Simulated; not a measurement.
## ScPt: energy less free atoms and pressure against volume scale

Periodic Kohn-Sham DFT of a crystal at fixed atoms, scaled to volume_scale times the given cell; pressure positive in compression, energy less spherical unpolarised free atoms, largest_vzz the field gradient of largest size among the nuclei. The results are calculated, by an electronic-structure code.

The cell before it is scaled or strained (space group Pm-3m, No. 221):
```
CELL_PARAMETERS angstrom
3.28940 0.00000 0.00000
0.00000 3.28940 0.00000
0.00000 0.00000 3.28940
ATOMIC_POSITIONS crystal
Sc 0.50000 0.50000 0.50000
Pt 0.00000 0.00000 0.00000
```

Settings of every row: method all-electron LAPW; functional PBE; relativity scalar; k mesh 12x12x12; filling fermi-dirac; smearing width 0.08 eV; basis error target 1 meV/atom; nucleus gaussian.

Atom start moment: 0 on all atoms.

Limits: no spin-orbit coupling on heavy atoms; the cell comes from a prototype or a list of computed structures and needn't be the stable phase.

```
row  volume scale  V (Å³/atom)  energy less free atoms (eV/atom)  pressure (GPa)
  1        0.9405       16.737                           -6.5072          12.136
  2          0.98        17.44                           -6.5443           5.026
  3             1       17.796                                 ?               ?
  4          1.02       18.152                           -6.5532          -0.809
  5          1.06       18.864                           -6.5388          -5.519
```

Question: what energy less free atoms and pressure should row 3 give?

Worked fit of energy less free atoms. Take u = (V_r/V)^(2/3) − 1 with V_r = 17.796 Å³ an atom, which is twice the finite (Eulerian) strain; such expansions in the strain, on which the Birch-Murnaghan equation of state is built, carry the rest volume and the bulk modulus. The shown rows have u = 0.04175, 0.01356, -0.01312, -0.03811. Least squares give energy less free atoms = −6.55199 + 0.3305 × u + 17.768 × u² eV/atom; a straight line predicts inner rows, each left out in turn, worse (root mean square 0.018 against 0.00014 eV/atom). The rows lie off it by 0.0000, -0.0001, 0.0001, 0.0000. Its lowest point lies at u = -0.0093, or V = 18.05 Å³ an atom, and the curvature there gives the bulk modulus at fixed shape and fractions, B = (4/9)(1 + u)² E″(u)/V = 138 GPa. The withheld row has u = 0, so the fit gives −6.55199 + 0.3305 × (0) + 17.768 × (0)² = -6.5520 eV/atom.

The calculation gave -6.552 eV/atom. The fit meets it to the printed digit.

Worked fit of pressure. Take u = (V_r/V)^(2/3) − 1 with V_r = 17.796 Å³ an atom, which is twice the finite (Eulerian) strain; such expansions in the strain, on which the Birch-Murnaghan equation of state is built, carry the rest volume and the bulk modulus. The shown rows have u = 0.04175, 0.01356, -0.01312, -0.03811. Least squares give pressure = 1.9536 + 218.849 × u + 598.83 × u² GPa; a straight line predicts inner rows, each left out in turn, worse (root mean square 0.61 against 0.012 GPa). The rows lie off it by 0.002, -0.005, 0.006, -0.002 (root mean square 0.0042 GPa). The pressure vanishes at u = -0.0092, or V = 18.04 Å³ an atom, and there the bulk modulus at fixed shape and fractions is B = −V dP/dV = (2/3)(1 + u) dP/du = 137 GPa. The withheld row has u = 0, so the fit gives 1.9536 + 218.849 × (0) + 598.83 × (0)² = 1.954 GPa.

The calculation gave 1.953 GPa. The fit lies 0.001 GPa (0.0057 % of the column's range) above it, one unit of the last digit.

Cost: 5 timed runs behind this (inputs of 2 atoms) took 17 to 23 s of wall time each (median 18 s), on one thread of Intel Xeon 6975P-C (Granite Rapids). Launch command: `dft run input.yaml --threads 1 --pin off --max-ram 2048MiB --backend cpu --events-out ev --progress --plain --runs-dir out`. The hosts were shared, and the program was a development build.
